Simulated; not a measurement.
# ScC (Fm-3m): equation of state

How stiff is ScC in PBE, and what volume does it want? The cell is scaled to several volumes.

Everything below comes from runs of the program. Logs are shortened: lines on timing, memory, paths and dates and some standing lists are left out, and cuts for length are marked.

## (1) The crystal as given

It takes space group Fm-3m (No. 225, cubic). Conventional cell: a = 4.686 Å, b = 4.686 Å, c = 4.686 Å, α = 90.00°, β = 90.00°, γ = 90.00°. Around Sc (site symmetry m-3m) lie 6 C at 2.34 Å. Around C (site symmetry m-3m) lie 6 Sc at 2.34 Å.

The cell comes from a database or a generator and needn't be the stable form of this composition.

## (2) Single point, PBE, 12.09 Å³/atom (volume scaled by 0.94)

The input, input.yaml:

```yaml
crystal:
  lattice:
    - [0.0, 2.2950458453, 2.2950458453]
    - [2.2950458453, 0.0, 2.2950458453]
    - [2.2950458453, 2.2950458453, 0.0]
  atoms:
    - { symbol: Sc, position: [0.0, 0.0, 0.0] }
    - { symbol: C, position: [0.5, 0.5, 0.5] }
hamiltonian:
  xc: pbe
  pseudopotentials: { kind: paw }
kpoints:
  mp_grid: { grid: [10, 10, 10] }
scf:
  occupations: { method: fermi_dirac, width: 0.05 }
output:
  forces: true
  stress: true
  eigenvalues: true
```

Potentials or basis: built-in PAW.

Command:

```console
$ dft run input.yaml --threads 2 --pin off --max-ram 5120MiB --backend cpu --events-out ev --progress --plain --runs-dir out
```

Standard output:

```text
Warning: RAYON_NUM_THREADS=2 ignored (pool sized by the plan → 2); use --threads N
Engine: dft, aarch64-unknown-linux-gnu
Pseudopotentials: kind: paw
Pseudopotential: Sc, paw, valence charge 11, recommended cutoff 420 eV (normal), Sc.paw
Pseudopotential: C, paw, valence charge 4, recommended cutoff 420 eV (normal), C.paw
Functional definition: PBE
  parameter kappa = 0.804
  parameter beta = 0.06672455060314922
  exchange = pbe_x(kappa = kappa, mu = beta*pi^2/3)
  correlation = pbe_c(beta = beta)
Crystal: 2 atoms, lattice volume = 24.177 Å³
Basis set: ecut = 420 eV, 459 PW (Γ), exchange–correlation on 48×48×48 points (8 copies of the dense FFT grid, shifted against one another)
Bands: 12, of which v1, the nominal top of the filled ones, is band 8 counted from 1 (7 counted from 0)
Symmetry: 48 space group operations
Space group: Fm-3m (ITA 225), of the structure as read, at distance tolerance 2.9e-5 Å
k-points: 47 of 1000
Non-local potential: Sc, projectors of the file, l = 0: 3, l = 1: 2, l = 2: 3, l = 3: 1
Non-local potential: C, projectors of the file, l = 0: 2, l = 1: 2, l = 2: 1
PAW form: soft (Blöchl's): semilocal exchange-correlation on the pseudo side does not see the compensation charge
PAW one-centre angular grid: Sc, 590 points (default); XC on 64 Gauss nodes
PAW one-centre angular grid: C, 110 points (default); XC on 64 Gauss nodes
Initial density: superposition of atomic densities (neutral atoms: chi_scale 0, normalization atom), corrected by the library's trained network
Initial wavefunctions: pseudopotential atomic-orbital guess
Functional: x = pbe(κ = 0.804, μ = 0.2195149727645171), c = pbe(β = 0.06672455060314922)
SCF iter   1: F=—  HF=-2387.005193 eV  |F-HF|=—  |Δ(HF+E_count)|=         —  Δρ=1.92e-3  dr2=9.37e-4  ethr=1.77e-3  ⟨swp⟩=4.1  Hψ=2702  notcnv=0
preconditioner: auto → none  [metal: Δε(μ)=0.063 eV  Ē_g=18.750 eV  σ=0.050 eV  W_gap=0.29  n_scr=8 (ndim 8)  ℏωp=27.2 eV  f_vac=0.000  D(μ)=1.26/eV (n_scr^D=14)  sad-step TF]
SCF iter   2: F=—  HF=-2387.004272 eV  |F-HF|=—  |Δ(HF+E_count)|=   9.21e-4  Δρ=1.19e-3  dr2=3.84e-4  ethr=6.25e-6  ⟨swp⟩=1.4  Hψ=994  notcnv=0
SCF iter   3: F=—  HF=-2387.004251 eV  |F-HF|=—  |Δ(HF+E_count)|=   2.09e-5  Δρ=1.67e-4  dr2=7.64e-6  ethr=2.56e-6  ⟨swp⟩=2.4  Hψ=694  notcnv=0
SCF iter   4: F=—  HF=-2387.004255 eV  |F-HF|=—  |Δ(HF+E_count)|=   3.60e-6  Δρ=3.46e-5  dr2=1.13e-7  ethr=5.09e-8  ⟨swp⟩=2.0  Hψ=706  notcnv=0
iter 5 did not close the SCF: its close was put off for the readings that it lacked (scf_convergence_deferred on its scf_iter line)
SCF iter   5: F=-2387.004255 eV  HF=-2387.004255 eV  |F-HF|=1.42e-8  |Δ(HF+E_count)|=   1.51e-7  Δρ=8.80e-6  dr2=1.96e-8  ethr=7.53e-10  ⟨swp⟩=2.5  Hψ=824  notcnv=0
SCF iter   6: F=-2387.004255 eV  HF=-2387.004255 eV  |F-HF|=4.85e-10  |Δ(HF+E_count)|=   3.13e-9  Δρ=1.99e-6  dr2=8.15e-10  ethr=1.31e-10  ⟨swp⟩=2.1  Hψ=1735  notcnv=0
SCF 1 converged in 6 iterations: F = -2387.004255 eV  dr2 = 8.15e-10
SCF converged after 6 iterations
Free energy (F): -2387.004255 eV
Harris-Foulkes:  -2387.004255 eV  (|F-HF|=4.85e-10)
Internal energy: -2386.993705 eV  (E = F + TS)
E sigma→0 (E₀):  -2386.998980 eV
Entropy (-TS):   -0.010550 eV (-5.275 meV/atom)
Fermi energy:    11.186142 eV
--- Per-component energies (eV) ---
  E_band       = -105.294300
  E_kinetic    = 351.487686
  E_local      = -754.058177  (includes V_loc(G=0)·N_el)
  E_nonlocal   = 108.440519
  E_hartree    = 250.477135
  E_xc         = -153.993159
  E_vxc        = -190.893187  (∫ρ·V_xc dr)
  E_paw        = -1053.676649  (= ΣΔE_a)
  E_vpaw       = -121.225477  (= ΣTr[D̂ρ^β])
  E_aug_tail   = 0.000015  (compensation charges beyond the density's cutoff)
  E_ewald      = -1135.671075
  E_smearing   = -0.010550  (= −TS)
  E_closure    = 0.000000  (closes the sum)
  Σ components = -2387.004255   (vs F -2387.004255, Δ=0.00e0)
--- Forces (eV/Å), atoms counted from 1 ---
  atom   1  Sc    -0.00000000     0.00000000    -0.00000000
  atom   2  C      0.00000000    -0.00000000    -0.00000000
  max |Σ_I F_I| component: 2.17e-30 eV/Å
--- Stress (GPa, compression-positive) ---
       10.016470       0.000000       0.000000
        0.000000      10.016470      -0.000000
       -0.000000       0.000000      10.016470
  P = ⅓ Tr σ = 10.0165 GPa (100.165 kbar)
--- Band table (eV; the first three rows and the last of 47) ---
  k-point 0: bands = ["-36.0214", "-14.4673", "-14.4673", "-14.4673", "0.7274", "13.4165", "13.4165", "13.4165", "14.3819", "14.3819", "14.3819", "15.5435"]
  k-point 1: bands = ["-36.0142", "-14.5235", "-14.4721", "-14.4721", "0.9244", "12.4133", "12.6755", "12.6755", "14.6447", "14.6447", "14.9031", "16.3524"]
  k-point 2: bands = ["-35.9952", "-14.6674", "-14.4844", "-14.4844", "1.4769", "10.8204", "11.6393", "11.6393", "15.1536", "15.1536", "15.4391", "17.8053"]
  k-point 46: bands = ["-35.9200", "-14.8421", "-14.7516", "-14.6618", "2.9333", "9.6551", "10.0708", "10.2841", "15.2172", "16.5915", "17.4632", "18.1896"]
```

Wall time 0.53 s (2 threads of Arm Neoverse V2, shared host); peak memory 0.28 GiB.

Results:

```yaml
Free_energy: -2387.0043 eV
Pressure: 10.0 GPa
Band_gap_on_the_k_mesh: none (metal or under the smearing width)
```

## (3) Single point, PBE, 12.35 Å³/atom (volume scaled by 0.96)

Changes to input.yaml since step 2:

```diff
@@ -2,5 +2,5 @@
   lattice:
-    - [0.0, 2.2950458453, 2.2950458453]
-    - [2.2950458453, 0.0, 2.2950458453]
-    - [2.2950458453, 2.2950458453, 0.0]
+    - [0.0, 2.3112086725, 2.3112086725]
+    - [2.3112086725, 0.0, 2.3112086725]
+    - [2.3112086725, 2.3112086725, 0.0]
   atoms:
```

Potentials or basis: built-in PAW.

Command:

```console
$ dft run input.yaml --threads 2 --pin off --max-ram 5120MiB --backend cpu --events-out ev --progress --plain --runs-dir out
```

Run time: 0.54 s. Hardware: 2 threads of Arm Neoverse V2, shared host; peak memory 0.28 GiB.

Results (log left out):

- Free energy: -2387.0301 eV
- Pressure: 6.1 GPa
- Band gap on the k mesh: none (metal or under the smearing width)

## (4) Single point, PBE, 12.60 Å³/atom (volume scaled by 0.98)

Changes to input.yaml since step 3:

```diff
@@ -2,5 +2,5 @@
   lattice:
-    - [0.0, 2.3112086725, 2.3112086725]
-    - [2.3112086725, 0.0, 2.3112086725]
-    - [2.3112086725, 2.3112086725, 0.0]
+    - [0.0, 2.3271485463, 2.3271485463]
+    - [2.3271485463, 0.0, 2.3271485463]
+    - [2.3271485463, 2.3271485463, 0.0]
   atoms:
```

Command:

```console
$ dft run input.yaml --threads 2 --pin off --max-ram 5120MiB --backend cpu --events-out ev --progress --plain --runs-dir out
```

Run time: 0.53 s. Hardware: 2 threads of Arm Neoverse V2, shared host; peak memory 0.28 GiB.

Results (log left out):

```
Free energy            : -2387.0441 eV
Pressure               : 2.6 GPa
Band gap on the k mesh : none (metal or under the smearing width)
```

## (5) Single point, PBE, 12.86 Å³/atom

Changes to input.yaml since step 4:

```diff
@@ -2,5 +2,5 @@
   lattice:
-    - [0.0, 2.3271485463, 2.3271485463]
-    - [2.3271485463, 0.0, 2.3271485463]
-    - [2.3271485463, 2.3271485463, 0.0]
+    - [0.0, 2.342873, 2.342873]
+    - [2.342873, 0.0, 2.342873]
+    - [2.342873, 2.342873, 0.0]
   atoms:
```

Command:

```console
$ dft run input.yaml --threads 2 --pin off --max-ram 5120MiB --backend cpu --events-out ev --progress --plain --runs-dir out
```

It took 0.52 s on 2 threads of Arm Neoverse V2, shared host; peak memory 0.28 GiB.

It converged, with:

```yaml
Free_energy: -2387.0474 eV
Pressure: -0.5 GPa
Band_gap_on_the_k_mesh: none (metal or under the smearing width)
```

## (6) Single point, PBE, 13.12 Å³/atom (volume scaled by 1.02)

Changes to input.yaml since step 5:

```diff
@@ -2,5 +2,5 @@
   lattice:
-    - [0.0, 2.342873, 2.342873]
-    - [2.342873, 0.0, 2.342873]
-    - [2.342873, 2.342873, 0.0]
+    - [0.0, 2.3583891674, 2.3583891674]
+    - [2.3583891674, 0.0, 2.3583891674]
+    - [2.3583891674, 2.3583891674, 0.0]
   atoms:
```

Potentials or basis: built-in PAW.

Command:

```console
$ dft run input.yaml --threads 2 --pin off --max-ram 5120MiB --backend cpu --events-out ev --progress --plain --runs-dir out
```

Run time: 0.53 s. Hardware: 2 threads of Arm Neoverse V2, shared host; peak memory 0.28 GiB.

The run converged. Its results:

```
Free energy            : -2387.0411 eV
Pressure               : -3.4 GPa
Band gap on the k mesh : none (metal or under the smearing width)
```

## (7) Single point, PBE, 13.37 Å³/atom (volume scaled by 1.04)

Changes to input.yaml since step 6:

```diff
@@ -2,5 +2,5 @@
   lattice:
-    - [0.0, 2.3583891674, 2.3583891674]
-    - [2.3583891674, 0.0, 2.3583891674]
-    - [2.3583891674, 2.3583891674, 0.0]
+    - [0.0, 2.3737038119, 2.3737038119]
+    - [2.3737038119, 0.0, 2.3737038119]
+    - [2.3737038119, 2.3737038119, 0.0]
   atoms:
```

Command:

```console
$ dft run input.yaml --threads 2 --pin off --max-ram 5120MiB --backend cpu --events-out ev --progress --plain --runs-dir out
```

Wall time 0.52 s (2 threads of Arm Neoverse V2, shared host); peak memory 0.28 GiB.

Results (log left out):

```
Free energy            : -2387.0260 eV
Pressure               : -6.0 GPa
Band gap on the k mesh : none (metal or under the smearing width)
```

## (8) Single point, PBE, 13.63 Å³/atom (volume scaled by 1.06)

Changes to input.yaml since step 7:

```diff
@@ -2,5 +2,5 @@
   lattice:
-    - [0.0, 2.3737038119, 2.3737038119]
-    - [2.3737038119, 0.0, 2.3737038119]
-    - [2.3737038119, 2.3737038119, 0.0]
+    - [0.0, 2.3888233521, 2.3888233521]
+    - [2.3888233521, 0.0, 2.3888233521]
+    - [2.3888233521, 2.3888233521, 0.0]
   atoms:
@@ -19 +19,5 @@
   eigenvalues: true
+  write_density: true
+  write_potential: true
+  elf: true
+  volumetric_format: npy
```

Command:

```console
$ dft run input.yaml --threads 2 --pin off --max-ram 5120MiB --backend cpu --events-out ev --progress --plain --runs-dir out
```

Wall time 0.67 s (2 threads of Arm Neoverse V2, shared host); peak memory 0.28 GiB.

The run converged. Its results:

| Property | Result |
| --- | --- |
| Free energy | -2387.0030 eV |
| Pressure | -8.3 GPa |
| Band gap on the k mesh | none (metal or under the smearing width) |

## (9) Equation of state, PBE

Potentials or basis: built-in PAW.

This step only gathers the single runs of the series.

What came out:

- Equilibrium volume: 12.82 Å³/atom
- Bulk modulus: 152 GPa
- Pressure derivative of the bulk modulus: 3.9

Energy against volume, from the lowest point:
| volume (Å³/atom) | energy (meV/atom) |
| --- | --- |
| 12.089 | 21.57 |
| 12.346 | 8.66 |
| 12.603 | 1.67 |
| 12.860 | 0.00 |
| 13.117 | 3.14 |
| 13.375 | 10.69 |
| 13.632 | 22.18 |
